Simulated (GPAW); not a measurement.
A run of GPAW 26.7.0 is set up as follows.

The input run.py:

```python
from ase import Atoms
from ase.dft.bandgap import bandgap
from ase.io import write
from ase.units import GPa
from gpaw import GPAW, PW

atoms = Atoms(['As', 'Ge'],
              cell=[[-1.866595, 1.866595, 3.029037],
                    [1.866595, -1.866595, 3.029037],
                    [1.866595, 1.866595, -3.029037]],
              scaled_positions=[[0.415946, 0.415946, 0.0],
                                [0.998054, 0.998054, 0.0]],
              pbc=True)

calc = GPAW(mode=PW(600),
            xc='PBE',
            kpts={'size': (10, 10, 10), 'gamma': True},
            occupations={'name': 'fermi-dirac', 'width': 0.05},
            nbands=12,
            convergence={'density': 1e-05, 'energy': 1e-05},
            maxiter=150,
            txt='gpaw.txt')
atoms.calc = calc
energy = atoms.get_potential_energy()
forces = atoms.get_forces()
stress = atoms.get_stress()
calc.write('gs.gpw')
write('result.traj', atoms)
print(f'Energy: {energy:.6f} eV')
print('Forces (eV/A):')
print(forces.round(4))
print('Stress (GPa):', (stress / GPa).round(3))
print('Fermi level:', round(calc.get_fermi_level(), 4), 'eV')
print(f'Gap: {bandgap(calc)[0]:.4f} eV, direct: {bandgap(calc, direct=True)[0]:.4f} eV')
```

Potentials or basis: GPAW PAW data sets (gpaw-data 1.2.1), pw.

Run with:

```console
$ OMP_NUM_THREADS=1 python run.py
```

**Question.** Estimate the pressure.

**Answer.** -0.2 GPa.

**Question.** Predict the band gap on the k mesh.

**Answer.** None (metal or under the smearing width).

Stress tensor (GPa, compression positive):
```
-0.09  0.00  0.00
 0.00 -0.09  0.00
 0.00  0.00 -0.28
```

A run of the PBE single point behind this (2 atoms in its input) took 17 s of wall time on one thread of Intel Xeon 6975P-C (Granite Rapids). The host was shared with other jobs, which can slow a run.
